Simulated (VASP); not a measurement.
# PbO (Litharge) (P4/nmm) in VASP: further runs, part 2 of 2

VASP 6.6.1.

## Step 4: Relaxation of cell and atoms, PBE+D2, spin-orbit coupling, no magnetisation

INCAR

```
PREC     = Accurate       # precision mode
ENCUT    = 480            # plane-wave cutoff, eV
EDIFF    = 1E-7           # SCF threshold, eV
ISMEAR   = 0              # smearing method
SIGMA    = 0.05           # smearing width, eV
LREAL    = F              # projectors in reciprocal space
LASPH    = T              # aspherical terms in the spheres
NELM     = 100            # most SCF steps
ALGO     = Normal         # electronic algorithm
ISIF     = 3              # what is computed and relaxed
LWAVE    = F              # write WAVECAR
LCHARG   = F              # write CHGCAR
MAGMOM   = 0 0 0 0 0 0 0 0 0 0 0 0 # initial moments
LORBIT   = 11             # projections on sites
LSORBIT  = T              # spin-orbit coupling
GGA_COMPAT= F            
GGA      = PE             # functional
IVDW     = 1              # dispersion correction
IBRION   = 2              # ionic algorithm
NSW      = 60             # ionic steps
EDIFFG   = -0.02          # ionic threshold
```

KPOINTS

```
Automatic mesh
0
Gamma
  5 5 5
```

POSCAR

```
PbO
1.0
    3.9900000000      0.0000000000      0.0000000000
    0.0000000000      3.9900000000      0.0000000000
    0.0000000000      0.0000000000      5.0100000000
Pb O
2 2
Direct
    0.5000000000      0.0000000000      0.7600000000
    0.0000000000      0.5000000000      0.2400000000
    0.5000000000      0.5000000000      0.0000000000
    0.0000000000      0.0000000000      0.0000000000
```

Potentials or basis: VASP PAW PBE potentials, release 64 (Pb_d, O_s).

Started as:

```console
$ cat potpaw_PBE.64/Pb_d/POTCAR potpaw_PBE.64/O_s/POTCAR > POTCAR
$ mpirun -np 1 vasp_ncl > vasp.out
```

OUTCAR:

```text
PREC = Accurate
   ENCUT = 480
   EDIFF = 1E-7
   ISMEAR = 0
   LREAL = F
   LASPH = T
   NELM = 100
   ISIF = 3
   LORBIT = 11
   LSORBIT = T
   GGA = PE
   IVDW = 1
   IBRION = 2
   NSW = 60
   EDIFFG = -0.02
  IVDW =   1

 ion  position               nearest neighbor table
   1  0.500  0.000  0.760-   3 2.33   4 2.33   3 2.33   4 2.33   2 3.71   2 3.71   2 3.71   2 3.71
                             2 3.84   2 3.84   2 3.84   2 3.84
   2  0.000  0.500  0.240-   3 2.33   4 2.33   4 2.33   3 2.33   1 3.71   1 3.71   1 3.71   1 3.71
                             1 3.84   1 3.84   1 3.84   1 3.84
   3  0.500  0.500  0.000-   1 2.33   2 2.33   1 2.33   2 2.33
   4  0.000  0.000  0.000-   1 2.33   2 2.33   2 2.33   1 2.33

  LATTYP: Found a simple tetragonal cell.
 ALAT       =     3.9900000000
 C/A-ratio  =     1.2556390977

  Lattice vectors:

 A1 = (   3.9900000000,   0.0000000000,   0.0000000000)
[... 1430 lines left out ...]
    -0.0133540     0.0000000    -0.0403435    -0.0129302    -0.0131137
     0.0000000    -0.0403435     0.0000000    -0.0403435     0.0000000
    -0.0133540    -0.0129302    -0.0403435     0.0000000    -0.0131137
    -0.0524191    -0.0131137     0.0000000    -0.0131137     0.0000000
 l=   3
     0.0000000     0.0000000     0.0000000     0.0000000     0.0000000     0.0000000     0.0000000
     0.0000000     0.0000000     0.0000000     0.0000000     0.0000000     0.0000000     0.0000000
     0.0000000     0.0000000     0.0000000     0.0000000     0.0000000     0.0000000     0.0000000
     0.0000000     0.0000000     0.0000000     0.0000000     0.0000000     0.0000000     0.0000000
[... 49 lines left out ...]
 l=   2
     0.0000000     0.0000000     0.0000000     0.0000000     0.0000000
     0.0000000     0.0000000     0.0000000     0.0000000     0.0000000
     0.0000000     0.0000000     0.0000000     0.0000000     0.0000000
     0.0000000     0.0000000     0.0000000     0.0000000     0.0000000
     0.0000000     0.0000000     0.0000000     0.0000000     0.0000000
 l=   3
     0.0000000     0.0000000     0.0000000     0.0000000     0.0000000     0.0000000     0.0000000
     0.0000000     0.0000000     0.0000000     0.0000000     0.0000000     0.0000000     0.0000000
     0.0000000     0.0000000     0.0000000     0.0000000     0.0000000     0.0000000     0.0000000
     0.0000000     0.0000000     0.0000000     0.0000000     0.0000000     0.0000000     0.0000000
     0.0000000     0.0000000     0.0000000     0.0000000     0.0000000     0.0000000     0.0000000
     0.0000000     0.0000000     0.0000000     0.0000000     0.0000000     0.0000000     0.0000000
     0.0000000     0.0000000     0.0000000     0.0000000     0.0000000     0.0000000     0.0000000

 total charge

# of ion       s       p       d       tot
------------------------------------------
    1        1.377   0.614   9.872  11.863
    2        1.377   0.614   9.872  11.863
    3        1.796   4.037   0.000   5.833
    4        1.796   4.037   0.000   5.833
--------------------------------------------------
tot          6.347   9.301  19.745  35.393

 magnetization (x)

# of ion       s       p       d       tot
------------------------------------------
    1        0.000   0.000   0.000   0.000
    2        0.000   0.000   0.000   0.000
    3       -0.000   0.000   0.000  -0.000
    4       -0.000   0.000   0.000  -0.000
--------------------------------------------------
tot         -0.000   0.000   0.000  -0.000

 magnetization (y)

# of ion       s       p       d       tot
------------------------------------------
    1        0.000  -0.000  -0.000   0.000
    2        0.000  -0.000  -0.000  -0.000
    3        0.000   0.000   0.000   0.000
    4        0.000   0.000   0.000   0.000
--------------------------------------------------
tot          0.000  -0.000  -0.000  -0.000

 magnetization (z)

# of ion       s       p       d       tot
------------------------------------------
    1        0.000   0.000   0.000   0.000
    2        0.000   0.000   0.000   0.000
    3        0.000   0.000   0.000   0.000
    4        0.000   0.000   0.000   0.000
--------------------------------------------------
tot          0.000   0.000   0.000   0.000
```

OSZICAR:

```text
N       E                     dE             d eps       ncg     rms          rms(c)
[... 128 lines left out ...]
DAV:   3    -0.222324394257E+02    0.13187E-02   -0.33438E-03  2136   0.135E+00    0.109E-01
DAV:   4    -0.222321256392E+02    0.31379E-03   -0.15226E-03  2296   0.709E-01    0.654E-02
DAV:   5    -0.222321182091E+02    0.74301E-05   -0.26804E-04  2576   0.224E-01    0.232E-02
DAV:   6    -0.222321125499E+02    0.56592E-05   -0.29065E-05  2544   0.611E-02    0.108E-02
DAV:   7    -0.222321116003E+02    0.94960E-06   -0.54395E-06  2512   0.317E-02    0.456E-03
DAV:   8    -0.222321115251E+02    0.75214E-07   -0.11166E-06  2336   0.984E-03    0.242E-03
DAV:   9    -0.222321115453E+02   -0.20202E-07   -0.14081E-07  1352   0.648E-03
  11 F= -.23663385E+02 E0= -.23663385E+02  d E =-.162930E-03  mag=     0.0000    -0.0000     0.0000
```

CONTCAR:

```text
PbO
   1.00000000000000
     4.0386466692950469    0.0000000000000000    0.0000000000000000
     0.0000000000000000    4.0386466692950469    0.0000000000000000
     0.0000000000000000   -0.0000000000000000    5.1390594690012898
  Pb              O
     2     2
Direct
     0.5000000000000000    1.0000000000000000    0.7653709309050958
     0.0000000000000000    0.5000000000000000    0.2346290690949042
     0.5000000000000000    0.5000000000000000    0.0000000000000000
     0.0000000000000000    0.0000000000000000    0.0000000000000000

  0.00000000E+00  0.00000000E+00  0.00000000E+00
  0.00000000E+00  0.00000000E+00  0.00000000E+00
  0.00000000E+00  0.00000000E+00  0.00000000E+00
  0.00000000E+00  0.00000000E+00  0.00000000E+00
```

Results:

* Free energy: -23.6634 eV
* Relaxed volume: 20.96 Å³/atom
* Relaxed cell: a = 4.039 Å, b = 4.039 Å, c = 5.139 Å, α = 90.00°, β = 90.00°, γ = 90.00°
* Space group after relaxing (to 0.05 Å): P4/nmm (No. 129)
* Energy gained by relaxing: 7.0 meV/atom
* Ionic steps: 11
* Pressure after relaxing: -0.1 GPa
* Largest force after relaxing: 0.017 eV/Å
* Valence electrons inside the program's atomic spheres: Pb 11.86; O 5.83
* Dispersion energy per atom: -0.358 eV

Forces on the atoms (eV/Å):
```
Pb   0.000  0.000  0.017
Pb   0.000  0.000 -0.017
O    0.000  0.000  0.000
O    0.000  0.000  0.000
```

Step by step:
```csv
step,energy change (eV),largest force (eV/Å),pressure (GPa),volume (Å³)
1,0.0000,0.1393,2.80,79.76
2,-0.0093,0.5051,-1.74,83.84
3,-0.0207,0.2415,0.10,82.07
4,-0.0247,0.1239,0.07,82.51
5,-0.0258,0.0049,0.02,83.00
6,-0.0259,0.0164,0.03,82.92
7,-0.0265,0.0064,0.07,83.01
8,-0.0275,0.0231,0.17,83.28
9,-0.0267,0.0875,0.38,83.80
10,-0.0278,0.0438,0.23,83.44
11,-0.0279,0.0169,-0.10,83.82
```

Final structure:
```xyz
4
Lattice="4.0386 0.0000 0.0000 0.0000 4.0386 0.0000 0.0000 0.0000 5.1391" Properties=species:S:1:pos:R:3 pbc="T T T"
Pb    2.0193    4.0386    3.9333
Pb    0.0000    2.0193    1.2058
O     2.0193    2.0193    0.0000
O     0.0000    0.0000    0.0000
```
